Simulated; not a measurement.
Crystal: AlAs.

```
As Al
1.0
     3.78490    0.00000    0.00000
    -1.89245    3.27782    0.00000
     0.00000    0.00000    5.99550
As Al
2 2
Direct
  0.33333 0.66667 0.25000
  0.66667 0.33333 0.75000
  0.00000 0.00000 0.00000
  0.00000 0.00000 0.50000
```

Measurements of this composition are mostly on another form, of space group No. 216.

| Quantity | Value |
| --- | --- |
| Program | unnamed code |
| Task | single point |
| Functional | PBE |
| Potentials or basis | built-in PAW |
| Cutoff | 420 eV (not typed: the program's choice for these potentials) |
| k mesh | 8 × 8 × 5 |
| Occupations | fermi-dirac, width 0.05 eV |
| Spin | no spin polarisation |

On this cell: pressure -0.2 GPa; largest force under 0.003 eV/Å; band gap on the k mesh none (metal or under the smearing width).

The same run follows on a disturbed copy (atoms moved at random, drawn with an rms of 0.05 Å):

```
As Al
1.0
     3.78490    0.00000    0.00000
    -1.89245    3.27782    0.00000
     0.00000    0.00000    5.99550
As Al
2 2
Direct
  0.34575 0.68262 0.26037
  0.66772 0.33561 0.74886
  0.01587 0.00131 0.99171
  0.01646 0.01044 0.50130
```

Question: What changes?

Answer: The energy (extrapolated to zero smearing) moves by +9.3 meV/atom; pressure 0.1 GPa; largest force 0.500 eV/Å; band gap on the k mesh none (metal or under the smearing width).

Forces in eV/Å, atoms in the order of the input:
```
As   0.109 -0.155 -0.358
As   0.267  0.112  0.207
Al  -0.194  0.035  0.459
Al  -0.182  0.009 -0.308
```

Stress tensor (GPa, compression positive):
```
 0.07  0.16 -0.14
 0.16 -0.32  0.10
-0.14  0.10  0.53
```

Of two timed runs behind this (PBE single point; inputs of 4 atoms), the shorter needed 6 s of wall time and the longer 30 s, on 2 threads of Intel Xeon at 2.5 GHz (Skylake/Cascade Lake). Launch command: `dft run input.yaml --threads 2 --pin off --max-ram 5120MiB --backend cpu --events-out ev --progress --plain --runs-dir out`. The hosts were shared, so the times are rough. The program was a development build.
